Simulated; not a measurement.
## Ta2CN under changes of volume

One of the cells (11.035 Å³/atom); the others are scaled copies at fixed shape and fractional positions:

```xyz
4
Lattice="3.1468 0.0000 0.0000 0.0000 3.1468 0.0000 0.0000 0.0000 4.4577" Properties=species:S:1:pos:R:3 pbc="T T T"
Ta    1.5734    1.5734    2.2288
Ta    0.0000    0.0000    0.0000
N     1.5734    1.5734    0.0000
C     0.0000    0.0000    2.2288
```

The cell comes from a database or a generator and needn't be the stable form of this composition.

```yaml
Program: an electronic-structure code
Functional: PBEsol
Potentials_or_basis: all-electron LAPW, scalar-relativistic
Cutoff: 350 eV (chosen from the basis error)
Basis_error_allowed: 0.001 eV/atom
k_mesh: 8 × 8 × 6
Occupations: fermi-dirac, width 0.05 eV
Spin: no spin polarisation
```

```csv
volume (Å³/atom),energy over the lowest point (meV/atom),pressure (GPa)
10.373,10.04,11.4
10.594,0.00,3.4
10.814,0.36,-3.7
11.035,10.06,-10.2
11.256,28.13,-15.9
11.477,?,?
11.697,86.02,-25.7
```

What does the run at 11.477 Å³/atom give?

Energy over the lowest point 53.71 meV/atom; pressure -21.1 GPa.

Worked out: A Birch-Murnaghan fit of order 3 (a polynomial in V^(-2/3)) to the other rows has its minimum at 10.69 Å³/atom with B0 = V·E''(V) = 347 GPa and B' = 4.2 at fixed shape and positions, which overstates the stiffness. It gives 53.77 meV/atom at 11.477 Å³/atom, against the run's 53.71, and -dE/dV = -21.1 GPa, against -21.1.

Energies are extrapolated to zero smearing.

Run times: 7 timed runs behind this (PBEsol single point; inputs of 4 atoms) needed 49 to 57 s of wall time each (median 54 s), on 2 threads of AMD EPYC (Zen 3). Launch command: `dft run input.yaml --threads 2 --pin off --max-ram 8192MiB --backend cpu --events-out ev --progress --plain --runs-dir out`. The hosts were shared with other jobs. The program was a development build.
